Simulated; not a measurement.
LiHfSe2: do energies and stresses tell the same story?

These are results of DFT PBE, scalar-relativistic, plane waves, PAW, not measurements.

Settings: cutoff 420 eV, Γ-centred mesh 15×15×6 on the computed 4-atom cell, Gaussian smearing of 0.10 eV; no spin polarisation.

Relaxed cell: P-3m1, a = 3.715 Å, b = 3.715 Å, c = 6.673 Å, α = 90.00°, β = 90.00°, γ = 120.00°, 4 atoms in the primitive cell. Whether it is the stable form of this composition wasn't checked.

Energies at zero smearing and pressures from the stress tensor, at volumes with shape and atoms relaxed:
```csv
V (Å³/atom),E − E(first) (meV/atom),P (GPa)
17.546,0.00,9.22
18.145,-28.80,6.28
18.743,-47.59,3.81
19.341,-57.93,1.73
19.939,-61.17,0.02
20.537,-58.39,-1.49
21.135,-50.56,-2.71
21.933,-33.56,-4.07
```

Q: Check P = −dE/dV between neighbouring volumes, and get the bulk modulus from the pressures alone.

A: With 1 eV/Å³ = 160.2 GPa:
| middle V (Å³/atom) | −ΔE/ΔV (GPa) | mean P (GPa) |
| --- | --- | --- |
| 17.846 | 7.715 | 7.751 |
| 18.444 | 5.031 | 5.049 |
| 19.042 | 2.770 | 2.772 |
| 19.640 | 0.868 | 0.873 |
| 20.238 | -0.743 | -0.738 |
| 20.836 | -2.100 | -2.100 |
| 21.534 | -3.414 | -3.388 |

The two differ by 0.04 GPa at most. The mean of two end pressures misses the average over a step by about ΔV² P″/12, up to 0.04 GPa here; with that taken off 0.02 GPa remains. Around V = 19.939 Å³/atom, the two neighbours give B = −V ΔP/ΔV = 19.939 × 3.22 / 1.196 = 53.7 GPa, against B0 = 53.4 GPa from the Birch–Murnaghan fit of the energies.

Spin–orbit coupling is left out, which can shift energies with elements as heavy as these. Spin polarisation was left out, and a magnetic state may lie lower.

Wall time of the runs with 4 atoms in the input, where recorded: PBE fixed-volume relaxation (7 runs), 82 s to 2 min each; PBE single point, 1.7 min; PBE cell relaxation, 1.8 min. They ran on one thread (processor not recorded). This isn't a like-for-like benchmark. The program was a development build.
